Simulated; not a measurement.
# Ta2CN: candidate structures

Aim: relax 2 candidate structures of Ta2CN by the same steps and rank them by energy.

Computed with an electronic-structure code (DFT PBE, scalar-relativistic, plane waves, PAW, unless a step's input says otherwise).

4 further runs of the same task are left out: 4 set aside as unsound or not needed.

**1. The structure to begin with**

Symmetry: I4_1/amd, No. 141, tetragonal system. The conventional cell has a = 4.447 Å, b = 4.447 Å, c = 8.975 Å, α = 90.00°, β = 90.00°, γ = 90.00°. Ta (site symmetry 2mm) has 3 C at 2.16 to 2.23 Å and 3 N at 2.23 to 2.33 Å as nearest neighbours. Around C (site symmetry -4m2) lie 6 Ta at 2.16 to 2.23 Å. N (site symmetry -4m2) is surrounded by 6 Ta at 2.23 to 2.33 Å.

Structure file:

```
Ta C N
1.0
    -2.22362    2.22362    4.48763
     2.22362   -2.22362    4.48763
     2.22362    2.22362   -4.48763
Ta C N
4 2 2
Direct
  0.75957 0.75957 0.00000
  0.24043 0.24043 0.00000
  0.99043 0.49043 0.50000
  0.50957 0.00957 0.50000
  0.00000 0.00000 0.00000
  0.75000 0.25000 0.50000
  0.50000 0.50000 0.00000
  0.25000 0.75000 0.50000
```

This is candidate A: structure listed in a database for this formula (I4_1/amd, No. 141).

**2. Probe: one point at the start (candidate A)**

The input, input.yaml:

```yaml
crystal:
  lattice:
    - [-2.223616, 2.223616, 4.487628]
    - [2.223616, -2.223616, 4.487628]
    - [2.223616, 2.223616, -4.487628]
  atoms:
    - { symbol: Ta, position: [0.759574, 0.759574, 0.0] }
    - { symbol: Ta, position: [0.240426, 0.240426, 0.0] }
    - { symbol: Ta, position: [0.990426, 0.490426, 0.5] }
    - { symbol: Ta, position: [0.509574, 0.009574, 0.5] }
    - { symbol: C, position: [0.0, 0.0, 0.0] }
    - { symbol: C, position: [0.75, 0.25, 0.5] }
    - { symbol: "N", position: [0.5, 0.5, 0.0] }
    - { symbol: "N", position: [0.25, 0.75, 0.5] }
basis:
  ecutwfc: 420
kpoints:
  mp_grid: { grid: [6, 6, 6] }
hamiltonian:
  xc: pbe
scf:
  occupations: { method: gaussian, width: 0.1 }
  lower_state_search: "off"
output:
  forces: true
  stress: true
  eigenvalues: true
```

Run with:

```console
$ dft run input.yaml --threads 1 --pin off --max-ram 2560MiB --backend cpu --events-out ev --progress --plain --runs-dir out
```

The log of the run (excerpt; [...] marks lines left out):

```text
[...]
SCF converged after 6 iterations
Free energy (F): -41004.962354 eV
[...]
E sigma→0 (E₀):  -41004.956928 eV
Entropy (-TS):   -0.010852 eV (-1.356 meV/atom)
Fermi energy:    20.440101 eV
[...]
--- Forces (eV/Å), atoms counted from 1 ---
  atom   1  Ta     0.00000000    -0.00000000    -0.12185685
  atom   2  Ta     0.00000000    -0.00000000     0.12185685
  atom   3  Ta    -0.00000000    -0.00000000     0.12185685
  atom   4  Ta     0.00000000     0.00000000    -0.12185685
  atom   5  C      0.00000000    -0.00000000     0.00000000
  atom   6  C      0.00000000    -0.00000000     0.00000000
  atom   7  N      0.00000000    -0.00000000     0.00000000
  atom   8  N      0.00000000     0.00000000     0.00000000
[...]
--- Stress (GPa, compression-positive) ---
       -1.978593       0.000000      -0.000000
        0.000000      -1.978593       0.000000
       -0.000000       0.000000      -0.181161
  P = ⅓ Tr σ = -1.3794 GPa (-13.794 kbar)
--- Band table (eV; the first three rows and the last of 30) ---
[...]
```

Run time: 5.8 s. Hardware: 1 thread of Arm Neoverse V2, shared host; peak memory 0.4 GiB.

The probe gives pressure -1.4 GPa, largest force 0.12 eV/Å, gap on this mesh none (metal). The gap decides the next run's mesh: 12×12×12 points.

**3. Full relaxation (candidate A)**

Edit input.yaml of step 2 so:

```diff
@@ -17,3 +17,3 @@
 kpoints:
-  mp_grid: { grid: [6, 6, 6] }
+  mp_grid: { grid: [12, 12, 12] }
 hamiltonian:
@@ -22,3 +22,2 @@
   occupations: { method: gaussian, width: 0.1 }
-  lower_state_search: "off"
 output:
@@ -27 +26,6 @@
   eigenvalues: true
+relax:
+  adjacent_minimum: "off"
+  f_tol: 0.01
+  max_steps: 80
+  cell: { stress_tol: 0.05 }
```

Run with:

```console
$ dft run input.yaml --threads 1 --pin off --max-ram 2560MiB --backend cpu --events-out ev --progress --plain --runs-dir out
```

The log of the run:

```text
Warning: RAYON_NUM_THREADS=1 ignored (pool sized by the plan → 1); use --threads N
Engine: dft, aarch64-unknown-linux-gnu
Pseudopotentials: kind: paw
Pseudopotential: Ta, paw, valence charge 13, recommended cutoff 420 eV (normal), Ta.paw
Pseudopotential: C, paw, valence charge 4, recommended cutoff 420 eV (normal), C.paw
Pseudopotential: N, paw, valence charge 5, recommended cutoff 420 eV (normal), N.paw
Functional definition: PBE
  parameter kappa = 0.804
  parameter beta = 0.06672455060314922
  exchange = pbe_x(kappa = kappa, mu = beta*pi^2/3)
  correlation = pbe_c(beta = beta)
Crystal: 8 atoms, lattice volume = 88.756 Å³
Basis set: ecut = 420 eV, 1743 PW (Γ), exchange–correlation on 80×80×80 points (8 copies of the dense FFT grid, shifted against one another)
Bands: 43, of which v1, the nominal top of the filled ones, is band 35 counted from 1 (34 counted from 0)
Symmetry: 16 space group operations
Space group: I41/amd (ITA 141), of the structure as read, at distance tolerance 4.5e-5 Å
k-points: 163 of 1728
Non-local potential: Ta, projectors of the file, l = 0: 3, l = 1: 2, l = 2: 2, l = 3: 1
Non-local potential: C, projectors of the file, l = 0: 2, l = 1: 2, l = 2: 1
Non-local potential: N, projectors of the file, l = 0: 2, l = 1: 2, l = 2: 1
PAW form: soft (Blöchl's): semilocal exchange-correlation on the pseudo side does not see the compensation charge
PAW one-centre angular grid: Ta, 590 points (default); XC on 64 Gauss nodes
PAW one-centre angular grid: C, 110 points (default); XC on 64 Gauss nodes
PAW one-centre angular grid: N, 110 points (default); XC on 64 Gauss nodes
Initial density: superposition of atomic densities (neutral atoms: chi_scale 0, normalization atom), corrected by the library's trained network
Initial wavefunctions: pseudopotential atomic-orbital guess
Functional: x = pbe(κ = 0.804, μ = 0.2195149727645171), c = pbe(β = 0.06672455060314922)
SCF iter   1: F=—  HF=-41004.882676 eV  |F-HF|=—  |Δ(HF+E_count)|=         —  Δρ=4.11e-3  dr2=1.86e-2  ethr=1.77e-3  ⟨swp⟩=5.4  Hψ=27251  notcnv=0  defer=38
preconditioner: auto → Kerker (q_TF=auto, 2.622 Å⁻¹)  [metal: Δε(μ)=0.006 eV  Ē_g=8.780 eV  σ=0.100 eV  W_gap=0.04  n_scr=30 (ndim 8)  ℏωp=24.3 eV  f_vac=0.000  D(μ)=3.53/eV (n_scr^D=30)]
SCF iter   2: F=—  HF=-41004.879177 eV  |F-HF|=—  |Δ(HF+E_count)|=   3.50e-3  Δρ=2.07e-3  dr2=4.43e-3  ethr=2.65e-5  ⟨swp⟩=2.1  Hψ=10396  notcnv=0  defer=42
SCF iter   3: F=—  HF=-41004.878518 eV  |F-HF|=—  |Δ(HF+E_count)|=   6.59e-4  Δρ=8.41e-4  dr2=1.14e-3  ethr=6.33e-6  ⟨swp⟩=2.4  Hψ=11059  notcnv=0  defer=42
SCF iter   4: F=—  HF=-41004.878217 eV  |F-HF|=—  |Δ(HF+E_count)|=   3.02e-4  Δρ=2.29e-4  dr2=3.40e-5  ethr=1.63e-6  ⟨swp⟩=2.1  Hψ=9434  notcnv=0  defer=42
SCF iter   5: F=—  HF=-41004.878216 eV  |F-HF|=—  |Δ(HF+E_count)|=   4.55e-7  Δρ=3.51e-5  dr2=1.13e-6  ethr=4.86e-8  ⟨swp⟩=2.2  Hψ=10250  notcnv=0  defer=42
SCF iter   6: F=-41004.878216 eV  HF=-41004.878216 eV  |F-HF|=7.91e-9  |Δ(HF+E_count)|=   3.55e-8  Δρ=1.15e-5  dr2=6.79e-8  ethr=1.43e-10  ⟨swp⟩=10.0  Hψ=32307  notcnv=0
SCF 1 converged in 6 iterations: F = -41004.878216 eV  dr2 = 6.79e-8
relax step   1: F+E_penalty+E_count = -41004.87821631 eV  Δ(F+E_penalty+E_count) = +0.000e0 eV  max|allowed force component| = 1.343e-1 eV/Å  Δτ_max = 0.0000 Å  P = -1.204 GPa  Ω = 88.756 Å³  (6 SCF iters, dr2 threshold 1.00e-7 eV, accepted)
Crystal: 8 atoms, lattice volume = 88.149 Å³
Basis set: ecut = 420 eV, 1719 PW (Γ), exchange–correlation on 80×80×80 points (8 copies of the dense FFT grid, shifted against one another)
Initial density: handed on by an earlier stage of this run
Initial wavefunctions: those handed on with the density
iter 1 solved again at ethr=2.17e-6 eV; its pass at ethr=3.10e-3 eV (dr2=1.52e-3 eV) is discarded
SCF iter   1: F=—  HF=-41004.884765 eV  |F-HF|=—  |Δ(HF+E_count)|=         —  Δρ=1.46e-3  dr2=1.44e-3  ethr=2.17e-6  ⟨swp⟩=2.1  Hψ=32950  notcnv=0
preconditioner: auto → Kerker (q_TF=auto, 2.625 Å⁻¹)  [metal: Δε(μ)=0.020 eV  Ē_g=8.853 eV  σ=0.100 eV  W_gap=0.11  n_scr=30 (ndim 8)  ℏωp=24.4 eV  f_vac=0.000  D(μ)=3.53/eV (n_scr^D=30)]
SCF iter   2: F=—  HF=-41004.884459 eV  |F-HF|=—  |Δ(HF+E_count)|=   3.06e-4  Δρ=6.14e-4  dr2=1.86e-4  ethr=2.06e-6  ⟨swp⟩=2.0  Hψ=9861  notcnv=0
SCF iter   3: F=—  HF=-41004.884422 eV  |F-HF|=—  |Δ(HF+E_count)|=   3.69e-5  Δρ=2.29e-4  dr2=3.13e-5  ethr=2.66e-7  ⟨swp⟩=2.5  Hψ=10209  notcnv=0
SCF iter   4: F=—  HF=-41004.884416 eV  |F-HF|=—  |Δ(HF+E_count)|=   6.21e-6  Δρ=4.39e-5  dr2=1.34e-6  ethr=4.47e-8  ⟨swp⟩=2.2  Hψ=10243  notcnv=0
SCF iter   5: F=-41004.884416 eV  HF=-41004.884416 eV  |F-HF|=3.94e-8  |Δ(HF+E_count)|=   1.56e-7  Δρ=1.59e-5  dr2=1.53e-7  ethr=1.14e-9  ⟨swp⟩=5.8  Hψ=27310  notcnv=0
SCF 2 converged in 5 iterations: F = -41004.884416 eV  dr2 = 1.53e-7
relax step   2: F+E_penalty+E_count = -41004.88441590 eV  Δ(F+E_penalty+E_count) = -6.200e-3 eV  max|allowed force component| = 8.197e-2 eV/Å  Δτ_max = 0.0085 Å  P = +0.713 GPa  Ω = 88.149 Å³  energy of the carried Pulay correction = +1.489e-3 eV  (5 SCF iters, dr2 threshold 8.00e-7 eV, accepted)
Crystal: 8 atoms, lattice volume = 88.212 Å³
iter 1 solved again at ethr=9.12e-7 eV; its pass at ethr=3.10e-3 eV (dr2=6.38e-4 eV) is discarded
SCF iter   1: F=—  HF=-41004.885699 eV  |F-HF|=—  |Δ(HF+E_count)|=         —  Δρ=7.61e-4  dr2=5.93e-4  ethr=9.12e-7  ⟨swp⟩=3.0  Hψ=33109  notcnv=0
preconditioner: auto → Kerker (q_TF=auto, 2.625 Å⁻¹)  [metal: Δε(μ)=0.010 eV  Ē_g=8.842 eV  σ=0.100 eV  W_gap=0.06  n_scr=30 (ndim 8)  ℏωp=24.4 eV  f_vac=0.000  D(μ)=3.55/eV (n_scr^D=30)]
SCF iter   2: F=—  HF=-41004.885592 eV  |F-HF|=—  |Δ(HF+E_count)|=   1.08e-4  Δρ=3.78e-4  dr2=1.37e-4  ethr=8.46e-7  ⟨swp⟩=2.0  Hψ=8392  notcnv=0
SCF iter   3: F=—  HF=-41004.885552 eV  |F-HF|=—  |Δ(HF+E_count)|=   3.96e-5  Δρ=1.00e-4  dr2=1.92e-5  ethr=1.96e-7  ⟨swp⟩=2.5  Hψ=9855  notcnv=0
SCF iter   4: F=—  HF=-41004.885547 eV  |F-HF|=—  |Δ(HF+E_count)|=   5.40e-6  Δρ=4.18e-5  dr2=1.10e-6  ethr=2.74e-8  ⟨swp⟩=2.0  Hψ=9572  notcnv=0
SCF iter   5: F=-41004.885546 eV  HF=-41004.885546 eV  |F-HF|=1.95e-7  |Δ(HF+E_count)|=   2.04e-7  Δρ=1.67e-5  dr2=2.60e-7  ethr=1.14e-9  ⟨swp⟩=5.9  Hψ=27437  notcnv=0
SCF 3 converged in 5 iterations: F = -41004.885546 eV  dr2 = 2.60e-7
relax step   3: F+E_penalty+E_count = -41004.88554617 eV  Δ(F+E_penalty+E_count) = -1.130e-3 eV  max|allowed force component| = 3.260e-2 eV/Å  Δτ_max = 0.0047 Å  P = +0.309 GPa  Ω = 88.212 Å³  energy of the carried Pulay correction = +1.334e-3 eV  (5 SCF iters, dr2 threshold 8.00e-7 eV, accepted)
Crystal: 8 atoms, lattice volume = 88.270 Å³
iter 1 solved again at ethr=3.50e-7 eV; its pass at ethr=3.10e-3 eV (dr2=2.45e-4 eV) is discarded
SCF iter   1: F=—  HF=-41004.885684 eV  |F-HF|=—  |Δ(HF+E_count)|=         —  Δρ=4.46e-4  dr2=2.21e-4  ethr=3.50e-7  ⟨swp⟩=2.2  Hψ=29614  notcnv=0
preconditioner: auto → Kerker (q_TF=auto, 2.625 Å⁻¹)  [metal: Δε(μ)=0.003 eV  Ē_g=8.837 eV  σ=0.100 eV  W_gap=0.02  n_scr=30 (ndim 8)  ℏωp=24.4 eV  f_vac=0.000  D(μ)=3.56/eV (n_scr^D=30)]
SCF iter   2: F=—  HF=-41004.885641 eV  |F-HF|=—  |Δ(HF+E_count)|=   4.26e-5  Δρ=2.19e-4  dr2=5.12e-5  ethr=3.16e-7  ⟨swp⟩=2.0  Hψ=8250  notcnv=0
SCF iter   3: F=—  HF=-41004.885628 eV  |F-HF|=—  |Δ(HF+E_count)|=   1.38e-5  Δρ=5.65e-5  dr2=5.79e-6  ethr=7.32e-8  ⟨swp⟩=2.3  Hψ=9200  notcnv=0
SCF iter   4: F=-41004.885626 eV  HF=-41004.885626 eV  |F-HF|=1.35e-7  |Δ(HF+E_count)|=   1.68e-6  Δρ=2.14e-5  dr2=2.89e-7  ethr=4.52e-10  ⟨swp⟩=4.8  Hψ=31796  notcnv=0
SCF 4 converged in 4 iterations: F = -41004.885626 eV  dr2 = 2.89e-7
relax step   4: F+E_penalty+E_count = -41004.88562581 eV  Δ(F+E_penalty+E_count) = -7.964e-5 eV  max|allowed force component| = 7.636e-4 eV/Å  Δτ_max = 0.0026 Å  P = +0.005 GPa  Ω = 88.270 Å³  energy of the carried Pulay correction = +1.190e-3 eV  (4 SCF iters, dr2 threshold 3.16e-7 eV, accepted)
Initial wavefunctions: pseudopotential atomic-orbital guess (no wavefunctions were taken with the density)
iter 1 solved again at ethr=3.47e-8 eV; its pass at ethr=3.10e-3 eV (dr2=2.43e-5 eV) is discarded
SCF iter   1: F=—  HF=-41004.884416 eV  |F-HF|=—  |Δ(HF+E_count)|=         —  Δρ=3.90e-5  dr2=5.10e-7  ethr=3.47e-8  ⟨swp⟩=3.7  Hψ=47437  notcnv=0
preconditioner: auto → Kerker (q_TF=auto, 2.625 Å⁻¹)  [metal: Δε(μ)=0.003 eV  Ē_g=8.838 eV  σ=0.100 eV  W_gap=0.02  n_scr=30 (ndim 8)  ℏωp=24.4 eV  f_vac=0.000  D(μ)=3.55/eV (n_scr^D=30)]
SCF iter   2: F=—  HF=-41004.884412 eV  |F-HF|=—  |Δ(HF+E_count)|=   3.23e-6  Δρ=1.87e-5  dr2=1.42e-7  ethr=7.28e-10  ⟨swp⟩=2.0  Hψ=10041  notcnv=0
SCF iter   3: F=—  HF=-41004.884412 eV  |F-HF|=—  |Δ(HF+E_count)|=   4.01e-8  Δρ=7.59e-6  dr2=4.05e-8  ethr=2.03e-10  ⟨swp⟩=1.0  Hψ=7010  notcnv=0
SCF iter   4: F=—  HF=-41004.884412 eV  |F-HF|=—  |Δ(HF+E_count)|=   1.61e-9  Δρ=1.41e-6  dr2=1.70e-9  ethr=5.78e-11  ⟨swp⟩=2.0  Hψ=10019  notcnv=0
SCF iter   5: F=-41004.884412 eV  HF=-41004.884412 eV  |F-HF|=3.64e-11  |Δ(HF+E_count)|=  6.55e-11  Δρ=3.05e-7  dr2=6.69e-11  ethr=1.00e-12  ⟨swp⟩=3.9  Hψ=29970  notcnv=0
SCF 5 converged in 5 iterations: F = -41004.884412 eV  dr2 = 6.69e-11
relax step   5: F+E_penalty+E_count = -41004.88441238 eV  Δ(F+E_penalty+E_count) = +1.213e-3 eV  max|allowed force component| = 5.761e-4 eV/Å  Δτ_max = 0.0000 Å  P = -0.015 GPa  Ω = 88.270 Å³  stress off target by 2.03e-2 GPa  SCF on the basis re-selected at this cell (its energy is not comparable with the rows above)  (5 SCF iters)
basis re-selected at this cell: Δ(F+E_penalty+E_count) = +1.213e-3 eV, ΔP = -0.019 GPa vs the last step (what re-selecting the basis moved, of the pressure what is left beyond the Pulay correction that the steps carried, after the strain that the cell walked since its last selection, with what the two solves' SCF thresholds leave and, on support functions, any second-order correction that the steps lacked; it is no measure of the basis error at this ecutwfc). This SCF's stress stands 2.03e-2 GPa from its target on what of the cell is left free (relax.cell.stress_tol is 5.00e-2 GPa) and its largest allowed force component is 5.76e-4 eV/Å (relax.f_tol is 1.00e-2 eV/Å): within both
SCF converged after 5 iterations
Free energy (F): -41004.884412 eV
Harris-Foulkes:  -41004.884412 eV  (|F-HF|=3.64e-11)
Internal energy: -41004.866663 eV  (E = F + TS)
E sigma→0 (E₀):  -41004.875538 eV
Entropy (-TS):   -0.017749 eV (-2.219 meV/atom)
Fermi energy:    20.507988 eV
--- Per-component energies (eV) ---
  E_band       = -243.533540
  E_kinetic    = 1912.532419
  E_local      = -2324.834900  (includes V_loc(G=0)·N_el)
  E_nonlocal   = 201.531690
  E_hartree    = 783.897050
  E_xc         = -1095.776460
  E_vxc        = -1095.849543  (∫ρ·V_xc dr)
  E_paw        = -34039.976532  (= ΣΔE_a)
  E_vpaw       = -504.708153  (= ΣTr[D̂ρ^β])
  E_aug_tail   = 0.000710  (compensation charges beyond the density's cutoff)
  E_ewald      = -6442.240641
  E_smearing   = -0.017749  (= −TS)
  E_closure    = -0.000000  (closes the sum)
  Σ components = -41004.884412   (vs F -41004.884412, Δ=0.00e0)
--- Forces (eV/Å), atoms counted from 1 ---
  atom   1  Ta     0.00000000    -0.00000000    -0.00057605
  atom   2  Ta     0.00000000    -0.00000000     0.00057605
  atom   3  Ta     0.00000000     0.00000000     0.00057605
  atom   4  Ta     0.00000000    -0.00000000    -0.00057605
  atom   5  C      0.00000000     0.00000000     0.00000000
  atom   6  C      0.00000000    -0.00000000     0.00000000
  atom   7  N      0.00000000    -0.00000000     0.00000000
  atom   8  N     -0.00000000    -0.00000000     0.00000000
  max |Σ_I F_I| component: 8.24e-18 eV/Å
--- Stress (GPa, compression-positive) ---
       -0.020288       0.000000       0.000000
        0.000000      -0.020288       0.000000
        0.000000       0.000000      -0.003016
  P = ⅓ Tr σ = -0.0145 GPa (-0.145 kbar)
--- Band table (eV; the first three rows and the last of 163) ---
  k-point 0: bands = ["-48.6760", "-48.6134", "-48.6119", "-48.6110", "-15.5784", "-15.4066", "-15.4066", "-15.3981", "-15.3981", "-15.2065", "-15.2030", "-15.1913", "-15.1913", "-14.9385", "-14.9208", "-14.9208", "2.8933", "3.8153", "7.0514", "7.8009", "13.7547", "14.1851", "14.5149", "14.5149", "14.6234", "14.6234", "15.4019", "15.5737", "17.3780", "17.3780", "17.9710", "17.9710", "18.2106", "18.7348", "18.7348", "18.7754", "20.8291", "20.8612", "21.3587", "21.3587", "21.5049", "21.5049", "22.8041"]
  k-point 1: bands = ["-48.6739", "-48.6144", "-48.6121", "-48.6119", "-15.5666", "-15.4388", "-15.4308", "-15.3818", "-15.3742", "-15.2263", "-15.1840", "-15.1831", "-15.1645", "-14.9503", "-14.9472", "-14.9210", "2.9900", "3.8834", "7.1418", "7.8890", "13.5313", "13.7043", "14.4376", "14.4761", "14.5926", "14.7369", "15.4302", "15.4563", "17.0738", "17.2996", "17.5222", "17.5265", "17.6760", "18.8130", "19.2107", "19.2301", "20.8165", "20.8990", "21.3016", "21.3336", "21.7165", "22.0907", "23.2881"]
  k-point 2: bands = ["-48.6678", "-48.6172", "-48.6151", "-48.6122", "-15.5316", "-15.5053", "-15.4980", "-15.3148", "-15.3092", "-15.2878", "-15.1593", "-15.1554", "-15.1144", "-15.0193", "-14.9728", "-14.9223", "3.2631", "4.0723", "7.4027", "8.1398", "12.9544", "12.9737", "14.1342", "14.2471", "14.4748", "14.7462", "15.0729", "15.3826", "16.2182", "16.3957", "16.6927", "16.9389", "18.0557", "19.0452", "19.8056", "19.9594", "20.8246", "21.0917", "21.3329", "21.3999", "22.1412", "23.3130", "23.7764"]
  k-point 162: bands = ["-48.6453", "-48.6453", "-48.6110", "-48.6110", "-15.5877", "-15.5877", "-15.2908", "-15.2908", "-15.2325", "-15.2325", "-15.1798", "-15.1798", "-15.0712", "-15.0712", "-15.0217", "-15.0217", "3.4996", "3.4996", "7.1913", "7.1913", "13.4818", "13.4818", "14.6421", "14.6421", "15.5798", "15.5798", "16.3895", "16.3895", "16.8761", "16.8761", "17.1695", "17.1695", "17.3093", "17.3093", "17.5565", "17.5565", "21.7519", "21.7519", "22.6979", "22.6979", "22.7187", "22.7187", "22.9980"]
--- Relaxed structure (4 steps of the walk, 4 accepted, 1 SCFs on fresh bases) ---
  F+E_penalty+E_count = -41004.88441238 eV   max|allowed force component| = 5.761e-4 eV/Å   (the final SCF, on the basis selected at the relaxed cell)
  cell:  # Å, volume = 88.2702 Å³
    - [-2.2218021629985554, 2.2218021629985554, 4.470367967199114]
    - [2.2218021629985554, -2.2218021629985554, 4.470367967199114]
    - [2.2218021629985554, 2.2218021629985554, -4.470367967199114]
  atoms:
    - { symbol: Ta, position: [0.7578163104865057, 0.7578163104865057, 1.1104278188730868e-34] }
    - { symbol: Ta, position: [0.24218368951349425, 0.24218368951349425, 3.432668441671487e-35] }
    - { symbol: Ta, position: [0.9921836895134941, 0.4921836895134941, 0.49999999999999994] }
    - { symbol: Ta, position: [0.5078163104865058, 0.007816310486505721, 0.5] }
    - { symbol: C, position: [1.8119853725935568e-20, 1.8119853725935578e-20, -3.510175538159462e-36] }
    - { symbol: C, position: [0.75, 0.24999999999999997, 0.5] }
    - { symbol: N, position: [0.49999999999999994, 0.49999999999999994, 2.599516936733654e-35] }
    - { symbol: N, position: [0.24999999999999997, 0.75, 0.5] }
```

Run time: 2.6 min. Hardware: 1 thread of Arm Neoverse V2, shared host; peak memory 0.71 GiB.

The steps of the relaxation:

| step | E - E(step 1) (eV/cell) | largest force component (eV/Å) | pressure (GPa) | volume (Å³) |
| --- | --- | --- | --- | --- |
| 1 | 0.0000 | 0.1343 | -1.20 | 88.76 |
| 2 | -0.0062 | 0.0820 | 0.71 | 88.15 |
| 3 | -0.0073 | 0.0326 | 0.31 | 88.21 |
| 4 | -0.0074 | 0.0008 | 0.00 | 88.27 |
| 5 | -0.0062 | 0.0006 | -0.01 | 88.27 |

Step 1 is the start. Step 5 repeats the geometry before it on a plane-wave basis chosen anew for that cell, so its energy need not be comparable with the rows above.

Lengths and angles in the start's conventional setting:

|  | before | after | change |
| --- | --- | --- | --- |
| a (Å) | 4.447 | 4.444 | -0.1 % |
| b (Å) | 4.447 | 4.444 | -0.1 % |
| c (Å) | 8.975 | 8.941 | -0.4 % |
| volume (Å³/atom) | 11.09 | 11.03 | -0.5 % |
| shortest distance (Å) | 2.158 | 2.165 | +0.3 % |
| space group (0.01 Å) | I4_1/amd | I4_1/amd | same |

The run keeps the 16 symmetry operations of the start, so it could not have lowered the symmetry.

**4. Candidate B: structure listed in a database for this formula (P4/mmm, No. 123)**

The structure is tetragonal, space group P4/mmm (No. 123). Conventional cell: a = 3.147 Å, b = 3.147 Å, c = 4.458 Å, α = 90.00°, β = 90.00°, γ = 90.00°. Around Ta (site symmetry 4/mmm) lie 4 N at 2.23 Å and 2 C at 2.23 Å. Ta (site symmetry 4/mmm) is surrounded by 4 C at 2.23 Å and 2 N at 2.23 Å. C (site symmetry 4/mmm) has 6 Ta at 2.23 Å as nearest neighbours. N (site symmetry 4/mmm) has 6 Ta at 2.23 Å as nearest neighbours.

```
Ta C N
1.0
     3.14677    0.00000    0.00000
     0.00000    3.14677    0.00000
     0.00000    0.00000    4.45770
Ta C N
2 1 1
Direct
  0.00000 0.00000 0.00000
  0.50000 0.50000 0.50000
  0.00000 0.00000 0.50000
  0.50000 0.50000 0.00000
```

**5. A first look at the start (candidate B)**

The input, input.yaml:

```yaml
crystal:
  lattice:
    - [3.146767, 0.0, 0.0]
    - [0.0, 3.146767, 0.0]
    - [0.0, 0.0, 4.4577]
  atoms:
    - { symbol: Ta, position: [0.0, 0.0, 0.0] }
    - { symbol: Ta, position: [0.5, 0.5, 0.5] }
    - { symbol: C, position: [0.0, 0.0, 0.5] }
    - { symbol: "N", position: [0.5, 0.5, 0.0] }
basis:
  ecutwfc: 420
kpoints:
  mp_grid: { grid: [6, 6, 4] }
hamiltonian:
  xc: pbe
scf:
  occupations: { method: gaussian, width: 0.1 }
  lower_state_search: "off"
output:
  forces: true
  stress: true
  eigenvalues: true
```

Run with:

```console
$ dft run input.yaml --threads 1 --pin off --max-ram 2560MiB --backend cpu --events-out ev --progress --plain --runs-dir out
```

The log of the run (excerpt; [...] marks lines left out):

```text
[...]
SCF converged after 6 iterations
Free energy (F): -20502.412242 eV
[...]
E sigma→0 (E₀):  -20502.409390 eV
Entropy (-TS):   -0.005705 eV (-1.426 meV/atom)
Fermi energy:    20.540970 eV
[...]
--- Forces (eV/Å), atoms counted from 1 ---
  atom   1  Ta    -0.00000000     0.00000000     0.00000000
  atom   2  Ta     0.00000000    -0.00000000     0.00000000
  atom   3  C     -0.00000000     0.00000000     0.00000000
  atom   4  N      0.00000000     0.00000000     0.00000000
[...]
--- Stress (GPa, compression-positive) ---
       -0.261488       0.000000       0.000000
        0.000000      -0.261488       0.000000
        0.000000       0.000000      -4.082776
  P = ⅓ Tr σ = -1.5353 GPa (-15.353 kbar)
--- Band table (eV; the first three rows and the last of 30) ---
  k-point 0: bands = ["-48.7610", "-48.5750", "-15.6026", "-15.2631", "-15.2631", "-14.9670", "-14.9004", "-14.9004", "2.5430", "6.6148", "14.5857", "15.5680", "16.3864", "16.3864", "18.5128", "18.7756", "18.7894", "18.7894", "19.2442", "19.2442", "20.8036", "20.8248"]
[...]
```

It took 1.4 s on 1 thread of Arm Neoverse V2, shared host; peak memory 0.31 GiB.

The probe gives pressure -1.5 GPa, largest force 0.00 eV/Å, gap on this mesh none (metal). The gap decides the next run's mesh: 14×14×10 points.

[end of part 1 of 2]
